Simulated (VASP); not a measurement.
# HgS (P3_221) in VASP: band structure with HSE06

Aim: the band structure of HgS with HSE06.

All numbers are computed with VASP 6.6.1; they aren't measurements. Logs are shortened: lines on timing, memory, paths and dates and some standing lists are left out, and cuts for length are marked.

### Step 1. Starting point

It takes space group P3_221 (No. 154, trigonal). The conventional cell has a = 4.145 Å, b = 4.145 Å, c = 9.496 Å, α = 90.00°, β = 90.00°, γ = 120.00°. Hg (site symmetry 2) has 2 S at 2.37 Å as nearest neighbours. S (site symmetry 2) has 2 Hg at 2.37 Å as nearest neighbours.

Measurements of this composition are mostly on another form, of space group No. 152.

### Step 2. Band structure, HSE06

Contents of POSCAR:

```
HgS
1.0
    4.1450000000      0.0000000000      0.0000000000
   -2.0725000000      3.5896752987      0.0000000000
    0.0000000000      0.0000000000      9.4960000000
Hg S
3 3
Direct
    0.2802000000      0.2802000000      0.0000000000
    0.0000000000      0.7198000000      0.3333333333
    0.7198000000      0.0000000000      0.6666666667
    0.5111000000      0.5111000000      0.5000000000
    0.0000000000      0.4889000000      0.8333333333
    0.4889000000      0.0000000000      0.1666666667
```

Contents of INCAR.step1:

```
ALGO = Normal ; EDIFF = 1E-5
ENCUT = 520 ; GGA = PE
ISIF = 2 ; ISMEAR = 0
KPAR = 4 ; LASPH = True
LCHARG = False ; LREAL = False
LWAVE = True ; NBANDS = 36
NELM = 80 ; PREC = Accurate
SIGMA = 0.02
```

Contents of INCAR.step2:

```
ALGO = Normal ; EDIFF = 1E-6
ENCUT = 520 ; GGA = PE
HFSCREEN = 0.2 ; ISIF = 2
ISMEAR = 0 ; ISTART = 1
KPAR = 4 ; LASPH = True
LCHARG = False ; LHFCALC = True
LREAL = False ; LWAVE = False
NBANDS = 36 ; NELM = 80
PREC = Accurate ; PRECFOCK = Fast
SIGMA = 0.02
```

Contents of KPOINTS:

```
k-points
0
Gamma
  4 4 2
```

Contents of KPOINTS_OPT:

```
path GMKGALHA,LM,KH
10
line-mode
reciprocal
 0.0000000000  0.0000000000  0.0000000000  G
 0.5000000000  0.0000000000  0.0000000000  M

 0.5000000000  0.0000000000  0.0000000000  M
 0.3333333333  0.3333333333  0.0000000000  K

 0.3333333333  0.3333333333  0.0000000000  K
 0.0000000000  0.0000000000  0.0000000000  G

 0.0000000000  0.0000000000  0.0000000000  G
 0.0000000000  0.0000000000  0.5000000000  A

 0.0000000000  0.0000000000  0.5000000000  A
 0.5000000000  0.0000000000  0.5000000000  L

 0.5000000000  0.0000000000  0.5000000000  L
 0.3333333333  0.3333333333  0.5000000000  H

 0.3333333333  0.3333333333  0.5000000000  H
 0.0000000000  0.0000000000  0.5000000000  A

 0.5000000000  0.0000000000  0.5000000000  L
 0.5000000000  0.0000000000  0.0000000000  M

 0.3333333333  0.3333333333  0.0000000000  K
 0.3333333333  0.3333333333  0.5000000000  H
```

Potentials or basis: VASP PAW PBE potentials, release 64 (Hg, S).

The run is started by

```console
$ cat potpaw_PBE.64/Hg/POTCAR potpaw_PBE.64/S/POTCAR > POTCAR
$ cp INCAR.step1 INCAR
$ mpirun -np 4 vasp_std > vasp.out
$ cp INCAR.step2 INCAR
$ mpirun -np 4 vasp_std > vasp.out
```

OUTCAR:

```text
EDIFF = 1E-6
   ENCUT = 520
   GGA = PE
   HFSCREEN = 0.2
   ISIF = 2
   ISMEAR = 0
   ISTART = 1
   LASPH = True
   LHFCALC = True
   LREAL = False
   NELM = 80
   PREC = Accurate
   PRECFOCK = Fast

 ion  position               nearest neighbor table
   1  0.280  0.280  0.000-   5 2.37   6 2.37   5 3.09   6 3.09   6 3.29   5 3.29   3 3.75   2 3.75

   2  0.000  0.720  0.333-   6 2.37   4 2.37   6 3.09   4 3.09   6 3.29   4 3.29   1 3.75   3 3.75

   3  0.720  0.000  0.667-   5 2.37   4 2.37   5 3.09   4 3.09   5 3.29   4 3.29   1 3.75   2 3.75

   4  0.511  0.511  0.500-   2 2.37   3 2.37   2 3.09   3 3.09   3 3.29   2 3.29
   5  0.000  0.489  0.833-   3 2.37   1 2.37   3 3.09   1 3.09   3 3.29   1 3.29
   6  0.489  0.000  0.167-   2 2.37   1 2.37   2 3.09   1 3.09   2 3.29   1 3.29

  LATTYP: Found a hexagonal cell.
 ALAT       =     4.1450000000
 C/A-ratio  =     2.2909529554

  Lattice vectors:

 A1 = (   4.1450000000,   0.0000000000,   0.0000000000)
 A2 = (  -2.0725000000,   3.5896752987,   0.0000000000)
 A3 = (   0.0000000000,   0.0000000000,   9.4960000000)

Analysis of symmetry for initial positions (statically):
=====================================================================
 Subroutine PRICEL returns:
 Original cell was already a primitive cell.

 Routine SETGRP: Setting up the symmetry group for a
 hexagonal supercell.

 Subroutine GETGRP returns: Found  6 space group operations
 (whereof  2 operations were pure point group operations)
 out of a pool of 24 trial point group operations.

The static configuration has the point symmetry C_2 .
 The point group associated with its full space group is D_3 .

Analysis of symmetry for dynamics (positions and initial velocities):
=====================================================================
 Subroutine PRICEL returns:
 Original cell was already a primitive cell.

 Routine SETGRP: Setting up the symmetry group for a
 hexagonal supercell.

 Subroutine GETGRP returns: Found  6 space group operations
 (whereof  2 operations were pure point group operations)
 out of a pool of 24 trial point group operations.

The dynamic configuration has the point symmetry C_2 .
 The point group associated with its full space group is D_3 .

 Subroutine INISYM returns: Found  6 space group operations
 (whereof  2 operations are pure point group operations),
 and found     1 'primitive' translations

----------------------------------------------------------------------------------------

                                     Primitive cell

  volume of cell :     141.2929

  direct lattice vectors                    reciprocal lattice vectors
     4.145000000  0.000000000  0.000000000     0.241254524  0.139288364  0.000000000
    -2.072500000  3.589675299  0.000000000     0.000000000  0.278576728  0.000000000
     0.000000000  0.000000000  9.496000000     0.000000000  0.000000000  0.105307498

  length of vectors
     4.145000000  4.145000000  9.496000000     0.278576728  0.278576728  0.105307498

  position of ions in fractional coordinates (direct lattice)
     0.280200000  0.280200000  0.000000000
     0.000000000  0.719800000  0.333333333
     0.719800000  0.000000000  0.666666667
     0.511100000  0.511100000  0.500000000
     0.000000000  0.488900000  0.833333333
     0.488900000  0.000000000  0.166666667

  ion indices of the primitive-cell ions
   primitive index   ion index
                 1           1
                 2           2
                 3           3
                 4           4
                 5           5
                 6           6

----------------------------------------------------------------------------------------

 KPOINTS: k-points

Automatic generation of k-mesh.
 Grid dimensions read from file:
 generate k-points for:    4    4    2

 Generating k-lattice:

  Cartesian coordinates                     Fractional coordinates (reciprocal lattice)
     0.060313631  0.034822091  0.000000000     0.250000000  0.000000000  0.000000000
     0.000000000  0.069644182  0.000000000     0.000000000  0.250000000  0.000000000
     0.000000000  0.000000000  0.052653749     0.000000000  0.000000000  0.500000000

  Length of vectors
     0.069644182  0.069644182  0.052653749

  Shift w.r.t. Gamma in fractional coordinates (k-lattice)
     0.000000000  0.000000000  0.000000000

 Subroutine IBZKPT returns following result:
 ===========================================

 Found      8 irreducible k-points:

 Following reciprocal coordinates:
            Coordinates               Weight
  0.000000  0.000000  0.000000      1.000000
  0.250000  0.000000  0.000000      6.000000
  0.500000  0.000000  0.000000      3.000000
  0.250000  0.250000  0.000000      6.000000
  0.000000  0.000000  0.500000      1.000000
  0.250000  0.000000  0.500000      6.000000
  0.500000  0.000000  0.500000      3.000000
  0.250000  0.250000  0.500000      6.000000
   k-points           NKPTS =      8   k-points in BZ     NKDIM =     32   number of bands    NBANDS=     36
   number of dos      NEDOS =    301   number of ions     NIONS =      6
   total plane-waves  NPLWV =  73728
   dimension x,y,z NGX =    32 NGY =   32 NGZ =   72
   dimension x,y,z NGXF=    64 NGYF=   64 NGZF=  144
   ions per type =               3   3
   NGX,Y,Z   is equivalent  to a cutoff of  12.83, 12.83, 12.60 a.u.
   NGXF,Y,Z  is equivalent  to a cutoff of  25.67, 25.67, 25.21 a.u.
 SYSTEM =  unknown system
   PREC   = accura    normal or accurate (medium, high low for compatibility)
   ISTART =      1    job   : 0-new  1-cont  2-samecut
   ICHARG =      0    charge: 1-file 2-atom 10-const
   ISPIN  =      1    spin polarized calculation?
   LNONCOLLINEAR =      F non collinear calculations
   LSORBIT =      F    spin-orbit coupling
   LASPH  =      T    aspherical Exc in radial PAW
   ENCUT  =  520.0 eV  38.22 Ry    6.18 a.u.   7.71  7.71 17.66*2*pi/ulx,y,z
   NELM   =     80;   NELMIN=  2; NELMDL=  0     # of ELM steps
   EDIFF  = 0.1E-05   stopping-criterion for ELM
   LREAL  =      F    real-space projection
   EDIFFG = 0.1E-04   stopping-criterion for IOM
   NSW    =      0    number of steps for IOM
   IBRION =     -1    ionic relax: 0-MD 1-quasi-New 2-CG
   NFREE  =      0    steps in history (QN), initial steepest desc. (CG)
   ISIF   =      2    stress and relaxation
   ISYM   =      3    0-nonsym 1-usesym 2-fastsym
   POTIM  = 0.5000    time-step for ionic-motion
   TEBEG  =    0.0;   TEEND  =   0.0 temperature during run
   PSTRESS=    0.0 pullay stress
   NELECT =      54.0000    total number of electrons
   NUPDOWN=      -1.0000    fix difference up-down
   EMIN   =  10.00;   EMAX   =-10.00  energy-range for DOS
   EFERMI =   0.00;   METHOD = LEGACY
   ISMEAR =     0;   SIGMA  =   0.02  broadening in eV -4-tet -1-fermi 0-gaus
   EFERMI_NEDOS =   21; number of points for ismear=-14 and -15
   IALGO  =     38    algorithm
   IMIX   =      1    mixing-type and parameters
     AMIX     =   0.40;   BMIX     =  1.00
     AMIX_MAG =   1.60;   BMIX_MAG =  1.00
  volume/ion in A,a.u.               =      23.55       158.92
  Fermi-wavevector in a.u.,A,eV,Ry     =   1.188044  2.245078 19.203931  1.411449
  Thomas-Fermi vector in A             =   2.324182
   LORBIT       =      0    0 simple, 1 ext, 2 COOP (PROOUT), +10 PAW based schemes
   GGA     = PE    functional components
   LHFCALC =     T    Hartree Fock is set to
   PRECFOCK=fast      Normal, Fast or Accurate (Low or Medium for compatibility)
   ENCUT4O =  -1.0   cutoff for four orbital integrals eV
   NKREDX  =     1    reduce k-point grid by
   NKREDY  =     1    reduce k-point grid by
   NKREDZ  =     1    reduce k-point grid by
   AEXX    =    0.2500 exact exchange contribution
   HFSCREEN=    0.2000 screening length (either q_TF or 0.3 A-1)
   HFSCREENC=   0.2000 screening length for correlation (either q_TF or 0.3 A-1)
   ENCUTFOCK=  -1.0 apply spherical cutoff to Coloumb kernel
   IVDW    =     0    specifies the selected vdW correction
   LEPSILON=     F    determine dielectric tensor
   LRPA    =     F    only Hartree local field effects (RPA)
 non-spin polarized calculation
 Gauss-broadening in eV      SIGMA  =   0.02
  energy-cutoff  :      520.00
  volume of cell :      141.29
 maximum number of plane-waves:      3838
 NGX is ok and might be reduce to    32
  NGX = 18; NGY = 18; NGZ = 42

 number of electron      53.9999998 magnetization

 Free energy of the ion-electron system (eV)
  ---------------------------------------------------
  ext. energy  EPLUGINS =         0.00000000
  ---------------------------------------------------
  free energy    TOTEN  =       -17.54404195 eV

  energy without entropy =      -17.54404195  energy(sigma->0) =      -17.54404195

 E-fermi :   1.7513     XC(G=0):  -8.0783

 val. band max:        1.6384490413   @ k =   0.0000   0.0000   0.0000
 cond. band min:       3.9867713113   @ k =   0.0000   0.0000   0.0000
 fundamental gap:      2.3483222701
 Fermi energy:         1.7513480275

 k-point     1 :       0.0000    0.0000    0.0000
  band No.  band energies     occupation
      1     -12.8948      2.00000
      2     -11.8422      2.00000
      3     -11.8422      2.00000
      4      -6.4048      2.00000
      5      -6.4048      2.00000
      6      -6.0017      2.00000
[... 28 lines left out ...]
     35       9.4788      0.00000
     36      10.5290      0.00000

 k-point     2 :       0.2500    0.0000    0.0000
  band No.  band energies     occupation
      1     -12.6044      2.00000
      2     -11.8166      2.00000
      3     -11.7244      2.00000
      4      -6.4628      2.00000
      5      -6.4121      2.00000
      6      -6.0003      2.00000
[... 28 lines left out ...]
     35       9.4895      0.00000
     36      10.0039      0.00000

 k-point     3 :       0.5000    0.0000    0.0000
  band No.  band energies     occupation
      1     -12.2698      2.00000
      2     -11.8030      2.00000
      3     -11.6012      2.00000
      4      -6.4038      2.00000
      5      -6.3210      2.00000
      6      -6.0443      2.00000
[... 28 lines left out ...]
     35       9.9204      0.00000
     36      10.2010      0.00000

 k-point     4 :       0.2500    0.2500    0.0000
  band No.  band energies     occupation
      1     -12.2705      2.00000
      2     -11.7501      2.00000
      3     -11.6632      2.00000
      4      -6.4304      2.00000
      5      -6.3817      2.00000
      6      -5.8895      2.00000
[... 28 lines left out ...]
     35       9.8896      0.00000
     36       9.9784      0.00000

 k-point     5 :       0.0000    0.0000    0.5000
  band No.  band energies     occupation
      1     -12.5936      2.00000
      2     -12.5936      2.00000
      3     -11.3276      2.00000
      4      -6.9729      2.00000
      5      -6.1320      2.00000
      6      -6.1320      2.00000
[... 28 lines left out ...]
     35       9.5630      0.00000
     36      10.5419      0.00000

 k-point     6 :       0.2500    0.0000    0.5000
  band No.  band energies     occupation
      1     -12.3908      2.00000
      2     -12.3253      2.00000
      3     -11.4005      2.00000
      4      -6.8810      2.00000
      5      -6.0698      2.00000
      6      -5.8962      2.00000
[... 28 lines left out ...]
     35       9.7472      0.00000
     36      10.0810      0.00000

 k-point     7 :       0.5000    0.0000    0.5000
  band No.  band energies     occupation
      1     -12.1765      2.00000
      2     -12.0216      2.00000
      3     -11.4644      2.00000
      4      -6.8225      2.00000
      5      -6.0910      2.00000
      6      -6.0095      2.00000
[... 28 lines left out ...]
     35      10.0957      0.00000
     36      10.6552      0.00000

 k-point     8 :       0.2500    0.2500    0.5000
  band No.  band energies     occupation
      1     -12.1350      2.00000
      2     -12.0649      2.00000
      3     -11.4722      2.00000
      4      -6.8142      2.00000
      5      -5.9554      2.00000
      6      -5.9336      2.00000
[... 28 lines left out ...]
     35       9.6563      0.00000
     36       9.8879      0.00000

------------------------ aborting loop because EDIFF is reached ----------------------------------------

  FORCE on cell =-STRESS in cart. coord.  units (eV):
  Direction    XX          YY          ZZ          XY          YZ          ZX
  --------------------------------------------------------------------------------------
  -------------------------------------------------------------------------------------
  Total        2.6292667      2.6292667      2.6153721      0.0000000      0.0000000     -0.0000000
  in kB       29.8143136     29.8143136     29.6567572      0.0000000      0.0000000     -0.0000000
  external PRESSURE =      29.7617948 kB  Pullay stress =       0.0000000 kB

 VOLUME and BASIS-vectors are now :
 -----------------------------------------------------------------------------
  energy-cutoff  :      520.00
  volume of cell :      141.29
      direct lattice vectors                 reciprocal lattice vectors
     4.145000000  0.000000000  0.000000000     0.241254524  0.139288364  0.000000000
    -2.072500000  3.589675299  0.000000000     0.000000000  0.278576728  0.000000000
     0.000000000  0.000000000  9.496000000     0.000000000  0.000000000  0.105307498

 POSITION                                       TOTAL-FORCE (eV/Angst)
 -----------------------------------------------------------------------------------
      0.58071      1.00583      0.00000        -0.004313     -0.007471     -0.000000
     -1.49179      2.58385      3.16533        -0.004313      0.007471      0.000000
      2.98357      0.00000      6.33067         0.008626      0.000000     -0.000000
      1.05925      1.83468      4.74800        -0.072664     -0.125858      0.000000
     -1.01325      1.75499      7.91333        -0.072664      0.125858      0.000000
      2.02649      0.00000      1.58267         0.145328     -0.000000      0.000000
 -----------------------------------------------------------------------------------
    total drift:                                0.000000     -0.000000      0.000000

  FREE ENERGIE OF THE ION-ELECTRON SYSTEM (eV)
  ---------------------------------------------------
  free  energy   TOTEN  =       -17.5440419550 eV

  energy  without entropy=      -17.5440419550  energy(sigma->0) =      -17.54404195
```

Run time: 75 min. Hardware: 4 MPI ranks of Intel Xeon Platinum 8488C (Sapphire Rapids), shared host; peak memory 0.42 GiB.

What came out:

| Item | Value |
| --- | --- |
| Free energy | -17.5440 eV |
| Pressure | 3.0 GPa |
| Largest force | 0.145 eV/Å |
| Band gap on the k mesh | 2.35 eV, direct |
| Band gap along the path | 2.31 eV, indirect (least direct gap 2.35 eV) |

Forces in eV/Å, atoms in the order of the input:
```
Hg  -0.004 -0.007  0.000
Hg  -0.004  0.007  0.000
Hg   0.009  0.000  0.000
S   -0.073 -0.126  0.000
S   -0.073  0.126  0.000
S    0.145  0.000  0.000
```

Levels at the corners of the path, in eV from the valence-band top:
```tsv
point	band 23	band 24	band 25	band 26	band 27	band 28	band 29	band 30	band 31	band 32
Γ	-1.44	-1.23	-0.40	-0.04	-0.04	2.31	4.37	4.37	6.19	6.19
M	-2.54	-2.10	-1.20	-0.81	-0.71	2.73	4.08	4.13	4.38	6.74
M	-2.54	-2.10	-1.20	-0.81	-0.71	2.73	4.08	4.13	4.38	6.74
K	-2.79	-2.79	-1.44	-0.85	-0.85	3.52	3.86	3.86	6.73	6.73
K	-2.79	-2.79	-1.44	-0.85	-0.85	3.52	3.86	3.86	6.73	6.73
Γ	-1.44	-1.23	-0.40	-0.04	-0.04	2.31	4.37	4.37	6.19	6.19
Γ	-1.44	-1.23	-0.40	-0.04	-0.04	2.31	4.37	4.37	6.19	6.19
A	-1.32	-1.32	-0.09	-0.05	-0.05	3.38	3.38	3.95	6.15	7.04
A	-1.32	-1.32	-0.09	-0.05	-0.05	3.38	3.38	3.95	6.15	7.04
L	-2.22	-1.87	-1.79	-0.77	-0.71	3.05	3.73	4.08	5.16	6.19
L	-2.22	-1.87	-1.79	-0.77	-0.71	3.05	3.73	4.08	5.16	6.19
H	-2.68	-2.14	-2.12	-2.12	-0.56	3.78	4.57	4.57	6.00	6.00
H	-2.68	-2.14	-2.12	-2.12	-0.56	3.78	4.57	4.57	6.00	6.00
A	-1.32	-1.32	-0.09	-0.05	-0.05	3.38	3.38	3.95	6.15	7.04
L	-2.22	-1.87	-1.79	-0.77	-0.71	3.05	3.73	4.08	5.16	6.19
M	-2.54	-2.10	-1.20	-0.81	-0.71	2.73	4.08	4.13	4.38	6.74
K	-2.79	-2.79	-1.44	-0.85	-0.85	3.52	3.86	3.86	6.73	6.73
H	-2.68	-2.14	-2.12	-2.12	-0.56	3.78	4.57	4.57	6.00	6.00
```

Caveat: the k mesh is coarse (spacing up to 0.44 Å⁻¹), so the values aren't converged, least of all with exact exchange; the PAW data sets were made with another functional, which shifts forces and pressure a little; spin-orbit coupling is left out, which moves the levels of the heavy elements.
